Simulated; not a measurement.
## MgSe: what changed settings do

All trials start from this input:

```yaml
crystal:
  lattice:
    - [0.0, 2.7337235204, 2.7337235204]
    - [2.7337235204, 0.0, 2.7337235204]
    - [2.7337235204, 2.7337235204, 0.0]
  atoms:
    - { symbol: Mg, position: [0.0, 0.0, 0.0] }
    - { symbol: Se, position: [0.5, 0.5, 0.5] }
basis:
  ecutwfc: 420
kpoints:
  mp_grid: { grid: [4, 4, 4] }
hamiltonian:
  xc: pbe
scf:
  occupations: { method: gaussian, width: 0.1 }
output:
  forces: true
  stress: true
  eigenvalues: true
```

Command:

```bash
dft run input.yaml --threads 1 --pin off --max-ram 1331MiB --backend cpu --events-out ev --progress --plain --runs-dir out
```

The run converges in 6 SCF iterations on 8 irreducible k-points: pressure 1.83 GPa, gap on the sampled k-points 1.78 eV.

The inputs are trials, many of them unsound on purpose. Their numbers show the effect of the settings and aren't properties of the material. Each trial's input is given as a difference from the reference's; energies are extrapolated to zero smearing where there is one, and pressure is positive in compression. Charged cells sit in a uniform background, and their pressures hang on that convention.

Trial 1:

```diff
 crystal:
   atoms:
-    - { symbol: Mg, position: [0.0, 0.0, 0.0] }
+    - { symbol: Mg, position: [0.0, 0.0, 0.0], spin: 40.0 }
 basis:
-  ecutwfc: 420
+  ecutwfc: 500
+  ecutrho_ratio: 10
 kpoints:
-  mp_grid: { grid: [4, 4, 4] }
+  mp_grid: { grid: [1, 1, 1] }
 hamiltonian:
-  xc: pbe
+  xc: r2scan
 scf:
+  lower_state_search: "off"
+  max_iter: 67
 output:
+  populations: true
+magnetization:
+  spin_polarized: true
```

The run converges in 16 SCF iterations on 1 irreducible k-point: pressure 48.99 GPa, gap on the sampled k-points 3.07 eV, cell moment 0.00 μB. It warns that the starting moments were lost; that the state wasn't tested for a lower one.

Trial 2:

```diff
+total_charge: -0.5
+relax:
+  adjacent_minimum: "off"
+  f_tol: 0.02
+  max_steps: 10
```

The relaxation ends after 1 step and 7 SCF iterations, 0.00 meV per atom in free energy under its start, at 20.43 Å³/atom: pressure 2.84 GPa (with the neutralising background of the charged cell), no gap. It warns that the SCF threshold is loose for the stress.

Trial 3:

```diff
+total_charge: 26
 scf:
+  mixing: { algorithm: broyden, beta: 0.25, ndim: 3 }
+  initial_density: { chi_scale: 0, normalization: atom }
+  max_iter: 69
```

The program refuses the input:

```text
Error: inconsistent input (total_charge): 26 leaves 0.000 electrons of the 26 valence electrons — a charged cell must keep at least one electron
```

Next try, with these keys changed back:

```diff
-total_charge: 26
```

The run converges in 11 SCF iterations on 8 irreducible k-points: the reference's energy to 0.01 meV per atom, pressure 1.83 GPa, gap on the sampled k-points 1.78 eV.

Trial 4 (atoms moved):

```diff
 crystal:
   atoms:
-    - { symbol: Mg, position: [0.0, 0.0, 0.0] }
-    - { symbol: Se, position: [0.5, 0.5, 0.5] }
+    - { symbol: Mg, position: [0.0729940483, -0.0742787611, -0.0220404704] }
+    - { symbol: Se, position: [0.5230364157, 0.5079119293, 0.4682310066] }
```

The run converges in 6 SCF iterations on 36 irreducible k-points: energy 43.3 meV per atom above the reference, pressure 3.68 GPa, largest force 0.662 eV/Å, gap on the sampled k-points 1.79 eV.

Trial 5 (atoms moved):

```diff
 crystal:
   atoms:
-    - { symbol: Mg, position: [0.0, 0.0, 0.0] }
-    - { symbol: Se, position: [0.5, 0.5, 0.5] }
+    - { symbol: Mg, position: [0.0026297114, 0.0142098916, 0.0285672169] }
+    - { symbol: Se, position: [0.5489812614, 0.4611657382, 0.4976585963] }
```

The run converges in 6 SCF iterations on 36 irreducible k-points: energy 35.8 meV per atom above the reference, pressure 3.27 GPa, largest force 0.697 eV/Å, gap on the sampled k-points 1.80 eV.

Trial 6 (strained):

```diff
 crystal:
   lattice:
-    - [0.0, 2.7337235204, 2.7337235204]
-    - [2.7337235204, 0.0, 2.7337235204]
-    - [2.7337235204, 2.7337235204, 0.0]
+    - [0.0452685139, 2.7167234499, 2.6797716813]
+    - [2.782356784, -0.0186896272, 2.7437298224]
+    - [2.7689810394, 2.7673058463, -0.0053138826]
 basis:
-  ecutwfc: 420
+  ecutwfc: "17 Ha"
 kpoints:
-  mp_grid: { grid: [4, 4, 4] }
+  mp_grid: { grid: [2, 4, 2] }
 hamiltonian:
+  hubbard: { sites: [{ species: Se, l: p, u_eff: 1.2 }] }
 scf:
-  occupations: { method: gaussian, width: 0.1 }
+  occupations: { method: fixed }
+  n_extra_bands: 0
+  self_checks: high
+  max_iter: 80
```

The run converges in 7 SCF iterations on 12 irreducible k-points: pressure 4.03 GPa, gap on the sampled k-points 1.83 eV. Under a U the state reached may not be the lowest.

Trial 7 (volume scaled):

```diff
 crystal:
   lattice:
-    - [0.0, 2.7337235204, 2.7337235204]
-    - [2.7337235204, 0.0, 2.7337235204]
-    - [2.7337235204, 2.7337235204, 0.0]
+    - [0.0, 3.0063425919, 3.0063425919]
+    - [3.0063425919, 0.0, 3.0063425919]
+    - [3.0063425919, 3.0063425919, 0.0]
 basis:
-  ecutwfc: 420
+  ecutwfc: 510
+  ecutrho_ratio: 2
 kpoints:
+  band_path: { path: [[0, 0, 0], [0.5, 0, 0], [0.5, 0.5, 0.5]], npoints: 4 }
 hamiltonian:
+  pseudopotentials: { kind: nc }
 scf:
-  occupations: { method: gaussian, width: 0.1 }
+  occupations: { method: methfessel_paxton }
+  max_iter: 82
```

The run converges in 11 SCF iterations on 8 irreducible k-points: pressure 27.12 GPa (unreliable at so low a cutoff), gap on the sampled k-points 0.27 eV. It warns that the cutoff lies under the recommended one, 1170 eV for these potentials.

Trial 8:

```diff
 hamiltonian:
-  xc: pbe
+  xc: pbe+u
 scf:
+  max_iter: 97
 output:
+  optics: { e_range: [0, 10], sigma: 0.2 }
```

The program refuses the input:

```text
Error: YAML parse error: error: line 14 column 7: hamiltonian.xc: unknown variant `pbe+u`, expected one of `lda`, `lda-pw`, `pw92`, `pbe`, `pbesol`, `rpbe`, `revpbe`, `blyp`, `pbe0`, `revpbe0`, `b3lyp`, `b3lyp5`, `hse06`, `wpbeh`, `hiss`, `lc_wpbe`, `cam_b3lyp`, `hf`, `r2scan` …
```

Next try, with these keys changed back:

```diff
 hamiltonian:
-  xc: pbe+u
+  xc: pbe
```

The run converges in 9 SCF iterations on 8 irreducible k-points: the reference's energy to 0.01 meV per atom, pressure 1.83 GPa, gap on the sampled k-points 1.78 eV.

Wall time of the runs with 2 atoms in the input, where recorded: PBE relaxation, 2.3 s; PBE single point (6 runs), 1.8 to 9.8 s each; PBE+U single point, 4.1 s; r2SCAN single point, 28 s. They ran on one thread (processor not recorded). Each time covers all that its run computed. The program was a development build.
